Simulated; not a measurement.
# TaS2: response to strain, part 2 of 2

Aim: deform TaS2 (equal xx and yy strain of -3 %) and compute stress, forces and field gradients with LAPW, PAW and all-electron datasets made for the crystal.

DFT PBEsol; a database cell (COD). «Crystal datasets» are all-electron PAW datasets made for this crystal.

## (5) Datasets made for this crystal

Input file input.yaml:

```yaml
crystal:
  lattice:
    - [3.2145807611, 0.0, 0.0]
    - [-1.6072903805, 2.7839086016, 0.0]
    - [0.0, 0.0, 12.097]
  atoms:
    - { symbol: Ta, position: [0.0, 0.0, 0.25] }
    - { symbol: Ta, position: [0.0, 0.0, 0.75] }
    - { symbol: S, position: [0.3333333333, 0.6666666667, 0.1212] }
    - { symbol: S, position: [0.6666666667, 0.3333333333, 0.6212] }
    - { symbol: S, position: [0.3333333333, 0.6666666667, 0.3788] }
    - { symbol: S, position: [0.6666666667, 0.3333333333, 0.8788] }
kpoints:
  mp_grid: { grid: [7, 7, 2] }
scf:
  occupations: { method: fermi_dirac, width: 0.01 }
hamiltonian:
  xc: pbesol
  pseudopotentials: { kind: all_electron, datasets: crystal }
output:
  forces: true
  stress: true
  eigenvalues: true
  efg: { contact_densities: true }
```

Launch:

```sh
$ dft run input.yaml --threads 2 --pin off --max-ram 8192MiB --backend cpu --events-out ev --progress --plain --runs-dir out
```

Log:

```text
hamiltonian.pseudopotentials.datasets: crystal makes datasets for this crystal and solves the spheres of its atoms anew in each pass: cutoff 420.0 eV, the density's 1680.0 eV; for an error of 0.50 meV an atom under PBE, 3.0 meV for the cell; an energy difference from a run of another recipe may be off by several times the error for the cell, under r2SCAN by more, where some 0.1 meV an atom stays at smaller errors; S in spheres of 1.042 Å, 6 of its electrons in bands; Ta in spheres of 1.376 Å, 27 of its electrons in bands
band count auto-derived: 51 (N_el = 78.0; filled up to band 39; 47 by the electrons, moments and atoms)
Ta: output.efg is read without spin–orbit coupling, which moves field gradients at and beside such atoms by some per cent and up to a factor of two; PAW files take it under magnetization.noncollinear and magnetization.spin_orbit
Engine: dft
Pseudopotentials: kind: all_electron
Pseudopotential: Ta, paw, valence charge 27, recommended cutoff 420 eV (normal), Koelling and Harmon's equation, gaussian nucleus
Pseudopotential: S, paw, valence charge 6, recommended cutoff 420 eV (normal), Koelling and Harmon's equation, gaussian nucleus
Functional definition: PBEsol
  exchange = pbesol_x
  correlation = pbesol_c
Crystal: 6 atoms, lattice volume = 108.257 Å³
Basis set: ecut = 420 eV, 2153 PW (Γ), exchange–correlation on 48×48×162 points (8 copies of the dense FFT grid, shifted against one another)
Bands: 51, of which v1, the nominal top of the filled ones, is band 39 counted from 1 (38 counted from 0)
Symmetry: 24 space group operations
Space group: P63/mmc (ITA 194), of the structure as read, at distance tolerance 4.8e-5 Å
k-points: 16 of 98
Non-local potential: Ta, projectors of the file, l = 0: 2, l = 1: 2, l = 2: 1, l = 3: 2
Non-local potential: S, projectors of the file, l = 0: 1, l = 1: 1, l = 2: 2
PAW form: soft (Blöchl's): semilocal exchange-correlation on the pseudo side does not see the compensation charge
PAW one-centre angular grid: Ta, 590 points (default); XC on its mesh's 1823 points in the sphere
PAW one-centre angular grid: S, 110 points (default); XC on its mesh's 1897 points in the sphere
Initial density: superposition of atomic densities (neutral atoms: chi_scale 0, normalization atom)
Initial wavefunctions: pseudopotential atomic-orbital guess
Functional: x = pbesol(κ = 0.804, μ = 0.12345679012345678), c = pbesol(β = 0.046)
iter 1 solved again at ethr=1.21e-2 eV; its pass at ethr=1.00e-1 eV (dr2=9.43e0 eV) is discarded
SCF iter   1: F=—  HF=-892277.927457 eV  |F-HF|=—  |Δ(HF+E_count)|=         —  Δρ=7.22e-2  dr2=8.72e0  ethr=1.21e-2  ⟨swp⟩=2.5  Hψ=4125  notcnv=0
preconditioner: auto → LDOS  [insulator: Δε(μ)=0.152 eV  Ē_g=16.149 eV  σ=0.010 eV  W_gap=0.70  n_scr=38 (ndim 8)  ℏωp=28.1 eV  f_vac=0.014  D(μ)=5.88/eV (n_scr^D=66)  ε∞_Penn≈4.0  β→1.0]
SCF iter   2: F=—  HF=-892275.659762 eV  |F-HF|=—  |Δ(HF+E_count)|=    2.27e0  Δρ=3.76e-2  dr2=2.18e0  ethr=1.12e-2  ⟨swp⟩=3.8  Hψ=2081  notcnv=0  defer=5
SCF iter   3: F=—  HF=-892275.534820 eV  |F-HF|=—  |Δ(HF+E_count)|=   1.25e-1  Δρ=1.88e-2  dr2=8.19e-1  ethr=2.79e-3  ⟨swp⟩=3.3  Hψ=1996  notcnv=0
SCF iter   4: F=—  HF=-892275.417268 eV  |F-HF|=—  |Δ(HF+E_count)|=   1.18e-1  Δρ=7.83e-3  dr2=1.12e-1  ethr=1.05e-3  ⟨swp⟩=3.1  Hψ=2095  notcnv=0
SCF iter   5: F=—  HF=-892275.388460 eV  |F-HF|=—  |Δ(HF+E_count)|=   2.88e-2  Δρ=3.72e-3  dr2=4.80e-2  ethr=1.43e-4  ⟨swp⟩=3.4  Hψ=1678  notcnv=0  defer=4
SCF iter   6: F=—  HF=-892275.383818 eV  |F-HF|=—  |Δ(HF+E_count)|=   4.64e-3  Δρ=1.68e-3  dr2=5.52e-3  ethr=6.16e-5  ⟨swp⟩=3.9  Hψ=1835  notcnv=0  defer=4
SCF iter   7: F=—  HF=-892275.383193 eV  |F-HF|=—  |Δ(HF+E_count)|=   6.26e-4  Δρ=1.14e-3  dr2=1.45e-3  ethr=7.08e-6  ⟨swp⟩=3.7  Hψ=1999  notcnv=0  defer=7
iter 8 solved again at ethr=1.09e-7 eV; its pass at ethr=1.86e-6 eV (dr2=8.53e-5 eV) is discarded
SCF iter   8: F=—  HF=-892275.383193 eV  |F-HF|=—  |Δ(HF+E_count)|=   2.44e-7  Δρ=3.30e-4  dr2=8.01e-5  ethr=1.09e-7  ⟨swp⟩=3.0  Hψ=3430  notcnv=0
SCF iter   9: F=—  HF=-892275.383248 eV  |F-HF|=—  |Δ(HF+E_count)|=   5.50e-5  Δρ=1.24e-4  dr2=8.07e-6  ethr=1.03e-7  ⟨swp⟩=2.9  Hψ=1492  notcnv=0  defer=1
SCF iter  10: F=—  HF=-892275.383251 eV  |F-HF|=—  |Δ(HF+E_count)|=   3.38e-6  Δρ=2.07e-5  dr2=2.28e-7  ethr=1.04e-8  ⟨swp⟩=3.1  Hψ=1585  notcnv=0  defer=1
SCF iter  11: F=-892275.383251 eV  HF=-892275.383251 eV  |F-HF|=6.98e-10  |Δ(HF+E_count)|=   6.82e-8  Δρ=5.46e-6  dr2=1.72e-8  ethr=2.93e-10  ⟨swp⟩=3.1  Hψ=1569  notcnv=0
SCF 1 converged in 11 iterations: F = -892275.383252 eV  dr2 = 1.72e-8
  Residual-converged pass: ⟨swp⟩=3.2  Hψ=1682  notcnv=0  max |occ|·‖R‖ = 6.5e-6 eV (tolerance 6.7e-6 eV)  dr2=1.77e-8  dr2_onsite=3.81e-9  max |Δocc| = 1.2e-10
SCF converged after 11 iterations
Free energy (F): -892275.383252 eV
Harris-Foulkes:  -892275.383252 eV  (|F-HF|=6.98e-10)
Internal energy: -892275.380010 eV  (E = F + TS)
E sigma→0 (E₀):  -892275.381631 eV
Entropy (-TS):   -0.003242 eV (-0.540 meV/atom)
Past the cutoff: the bands carry plane waves up to 1.75 times it, of which those up to 1.5 times it add -0.000282 eV an atom, each by itself; the spheres take 0.000228 eV an atom off the energy for waves past 1.75 times it
By the cutoff:   a pressure is off by up to 0.006 GPa (1.2 times the spheres' own share and the shells' term, over an atom's volume, and 0.004 GPa: a bound that held against runs at twice the plane waves)
Past the cutoffs: a stress includes 0.0013 GPa for waves and charges beyond them, in addition to the slope of what the spheres take
In the spheres:  the bands' charges fall short by 1.5e-6 e at most (sound up to 1e-3)
Fermi energy:    13.165512 eV
--- Per-component energies (eV) ---
  The terms above E_closure are by the made datasets' own strengths, without shells solved beside the bands.
--- Forces (eV/Å), atoms counted from 1 ---
  atom   1  Ta    -0.00000000     0.00000000     0.00000000
  atom   2  Ta     0.00000000     0.00000000     0.00000000
  atom   3  S      0.00000000    -0.00000000    -0.49755490
  atom   4  S     -0.00000000     0.00000000    -0.49755490
  atom   5  S      0.00000000    -0.00000000     0.49755490
  atom   6  S     -0.00000000     0.00000000     0.49755490
  max |Σ_I F_I| component: 5.55e-17 eV/Å
--- Stress (GPa, compression-positive) ---
        8.887065       0.000000       0.000000
        0.000000       8.887065       0.000000
        0.000000       0.000000       4.859899
  P = ⅓ Tr σ = 7.5447 GPa (75.447 kbar)
--- PAW observables at the nuclei: V_zz in 10²¹ V/m², potentials from the cell's mean, atoms counted from 1 ---
  atom   1  Ta V_zz =   -17.138503   η = 0.0000   by run symmetry: allowed
            electrostatic potential = -14486.808347 V   contact ρ = 8140177.386229 e/Å³
  atom   2  Ta V_zz =   -17.138503   η = 0.0000   by run symmetry: allowed
            electrostatic potential = -14486.808347 V   contact ρ = 8140177.386229 e/Å³
  atom   3  S  V_zz =    -2.973963   η = 0.0000   by run symmetry: allowed
            electrostatic potential = -1637.025167 V   contact ρ = 19720.179641 e/Å³
  atom   4  S  V_zz =    -2.973963   η = 0.0000   by run symmetry: allowed
            electrostatic potential = -1637.025167 V   contact ρ = 19720.179641 e/Å³
  atom   5  S  V_zz =    -2.973963   η = 0.0000   by run symmetry: allowed
            electrostatic potential = -1637.025167 V   contact ρ = 19720.179641 e/Å³
  atom   6  S  V_zz =    -2.973963   η = 0.0000   by run symmetry: allowed
            electrostatic potential = -1637.025167 V   contact ρ = 19720.179641 e/Å³
--- Band table (eV; the first three rows and the last of 16) ---
  k-point 0: bands = ["-54.3933", "-54.3933", "-21.0226", "-21.0224", "-20.7998", "-20.7998", "-20.7998", "-20.7998", "-6.2320", "-6.2320", "-6.1947", "-6.1947", "-6.1947", "-6.1947", "-6.1939", "-6.1939", "-6.1871", "-6.1871", "-6.1779", "-6.1779", "-6.1779", "-6.1779", "-1.3708", "-1.0851", "0.1962", "0.7371", "6.5718", "7.8222", "10.3250", "10.8114", "10.8114", "10.8466", "10.8466", "12.0560", "12.0560", "12.0878", "12.0878", "12.8639", "13.5386", "14.9011", "16.6538", "16.6538", "16.7761", "16.7761", "16.8701", "16.8701"]
  k-point 1: bands = ["-54.3933", "-54.3933", "-21.0225", "-21.0225", "-20.7998", "-20.7998", "-20.7998", "-20.7998", "-6.2320", "-6.2320", "-6.1947", "-6.1947", "-6.1947", "-6.1947", "-6.1939", "-6.1939", "-6.1871", "-6.1871", "-6.1779", "-6.1779", "-6.1779", "-6.1779", "-1.2469", "-1.2469", "0.4797", "0.4797", "7.0993", "7.0993", "10.8287", "10.8287", "10.8287", "10.8287", "11.4226", "11.4226", "12.0723", "12.0723", "12.0723", "12.0723", "14.4997", "14.4997", "16.6908", "16.6908", "16.6908", "16.6908", "16.9091", "16.9091"]
  k-point 2: bands = ["-54.3888", "-54.3888", "-21.0055", "-21.0053", "-20.8873", "-20.8872", "-20.8195", "-20.8195", "-6.2266", "-6.2265", "-6.1974", "-6.1974", "-6.1923", "-6.1923", "-6.1923", "-6.1923", "-6.1899", "-6.1899", "-6.1808", "-6.1808", "-6.1784", "-6.1784", "-1.0402", "-0.7562", "0.3209", "0.8143", "6.9608", "8.1980", "9.9131", "9.9401", "10.0153", "11.0902", "11.1170", "11.1498", "11.5461", "11.6333", "11.8282", "12.9120", "13.4649", "14.1495", "16.1202", "16.5301", "16.6888", "16.7855", "16.9384", "16.9744"]
  k-point 15: bands = ["-54.3676", "-54.3676", "-21.1655", "-21.1655", "-21.0389", "-21.0389", "-20.9232", "-20.9232", "-6.2164", "-6.2164", "-6.2005", "-6.2005", "-6.1985", "-6.1985", "-6.1896", "-6.1896", "-6.1859", "-6.1859", "-6.1856", "-6.1856", "-6.1780", "-6.1780", "1.0506", "1.0506", "1.2101", "1.2101", "7.9149", "7.9149", "7.9554", "7.9554", "9.3125", "9.3125", "9.7549", "9.7549", "10.2140", "10.2140", "11.3892", "11.3892", "13.6865", "13.6865", "16.3350", "16.3350", "17.3258", "17.3258", "18.3581", "18.3581"]
```

It took 17 s on 2 threads of Arm Neoverse V1, shared host; peak memory 0.87 GiB.

Result: pressure 7.54 GPa; no gap; largest force 0.498 eV/Å; Vzz Ta1 -17.14 (η = 0.00), S3 -2.97 (η = 0.00) (10²¹ V/m²).

## (6) Stress and forces compared

Stress (GPa, compression positive):

```
          method    xx    yy    zz    yz    xz    xy
            LAPW  8.89  8.89  4.86  0.00  0.00  0.00
             PAW  8.94  8.94  4.92  0.00  0.00  0.00
crystal datasets  8.89  8.89  4.86  0.00  0.00  0.00
```

Forces (eV/Å):

```
atom  LAPW x  LAPW y  LAPW z  PAW x  PAW y   PAW z  crystal datasets x  crystal datasets y  crystal datasets z
 Ta1   0.000   0.000   0.000  0.000  0.000   0.000               0.000               0.000               0.000
 Ta2   0.000   0.000   0.000  0.000  0.000   0.000               0.000               0.000               0.000
  S3   0.000   0.000  -0.497  0.000  0.000  -0.505               0.000               0.000              -0.498
  S4   0.000   0.000  -0.497  0.000  0.000  -0.505               0.000               0.000              -0.498
  S5   0.000   0.000   0.497  0.000  0.000   0.505               0.000               0.000               0.498
  S6   0.000   0.000   0.497  0.000  0.000   0.505               0.000               0.000               0.498
```

| method | pressure (GPa) | largest force (eV/Å) | Vzz Ta1 (10²¹ V/m²) | Vzz S3 (10²¹ V/m²) | SCF cycles, all passes |
| --- | --- | --- | --- | --- | --- |
| LAPW | 7.55 | 0.497 | – | – | 10 |
| PAW | 7.60 | 0.505 | -17.81 | -2.98 | 7 |
| crystal datasets | 7.54 | 0.498 | -17.14 | -2.97 | 11 |

## (7) Outcome

This closing draws on all 2 parts.

```
                                 quantity                                           value
                                 pressure  LAPW 7.55, PAW 7.60, crystal datasets 7.54 GPa
largest shear or deviatoric stress (LAPW)                                        2.69 GPa
```

In words: The largest part of the stress beyond the pressure is 2.69 GPa in size, in the zz component; the atoms are carried along and not relaxed. No run of the undeformed cell stands beside it, so the pressure holds what the given cell had before the change. PAW: stress within 0.06 GPa of LAPW, forces within 7 meV/Å. Crystal datasets: stress within 0.01 GPa of LAPW, forces within 1 meV/Å. Spin-orbit coupling is left out, though the cell holds Ta; in elements this heavy it can shift bands and gaps by tenths of an eV.
